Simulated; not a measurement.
# Quadrupolar parameters in In5AgTe8

The cell is a computed structure from the Materials Project (it need not be an observed phase), atoms as given.

```
CELL_PARAMETERS angstrom
6.28824 0.00000 0.00000
0.00000 6.28824 0.00000
0.00000 0.00000 12.77533
ATOMIC_POSITIONS crystal
In 0.00000 0.50000 0.25572
In 0.00000 0.50000 0.74428
In 0.50000 0.00000 0.74428
In 0.50000 0.50000 0.00000
In 0.50000 0.00000 0.25572
Ag 0.00000 0.00000 0.50000
Te 0.73109 0.26891 0.38586
Te 0.22717 0.77283 0.88623
Te 0.77283 0.22717 0.88623
Te 0.77283 0.77283 0.11377
Te 0.26891 0.73109 0.38586
Te 0.22717 0.22717 0.11377
Te 0.73109 0.73109 0.61414
Te 0.26891 0.26891 0.61414
```

Atoms are numbered from 1 in the order listed; like atoms form one site, named after its first atom.

All values are calculated (DFT, PBE, plane waves and PAW, scalar-relativistic, 420 eV cutoff, Γ-centred 5×5×3 k-points, Fermi–Dirac smearing 0.02 eV), not measured.

C_Q = eQV_zz/h, which is 24.18 MHz for Q = 1 b and V_zz = 10²¹ V/m²; η = (V_xx − V_yy)/V_zz. Directions are in the Cartesian axes of the cell vectors above, for the atom listed; none is given where the gradient is under 0.02 or η is above 0.95.

| site | first atom | first shell | V_zz (10²¹ V/m²) | η | direction of V_zz (x, y, z) |
| --- | --- | --- | --- | --- | --- |
| In1 | 1 | 4 Te at 2.78–2.88 Å | -5.92 | 0.91 | 0.74 0.67 0.00 |
| In4 | 4 | 4 Te at 2.83 Å | 1.26 | 0.00 | 0.00 0.00 1.00 |
| Ag | 6 | 4 Te at 2.80 Å | -0.81 | 0.00 | 0.00 0.00 1.00 |
| Te7 | 7 | 2 In at 2.78 Å, 1 Ag at 2.80 Å | -40.6 | 0.41 | -0.71 0.71 0.00 |
| Te8 | 8 | 3 In at 2.83–2.88 Å | -23.5 | 0.40 | -0.53 0.53 0.67 |

An axis of threefold or higher order runs through In4 and Ag, so V_zz lies along it and η is zero. At Te8 V_zz stands upright on the plane through its three neighbours (within 8°).

Without spin–orbit coupling the gradients at and beside Te can be off by some per cent, at some sites by more. With a gap of 0.4 eV on this mesh, small gradients can still move by 0.1 × 10²¹ V/m² or more as the k-mesh gets denser.

Hardware: 1 thread of Arm Neoverse V1 (aarch64; 28 cores open to the job, memory cap 2.5 GiB, no GPU), a shared host with a load of 0.9 a core. Wall time 2.6 min, CPU time 2.6 min, peak memory 1.1 GiB.
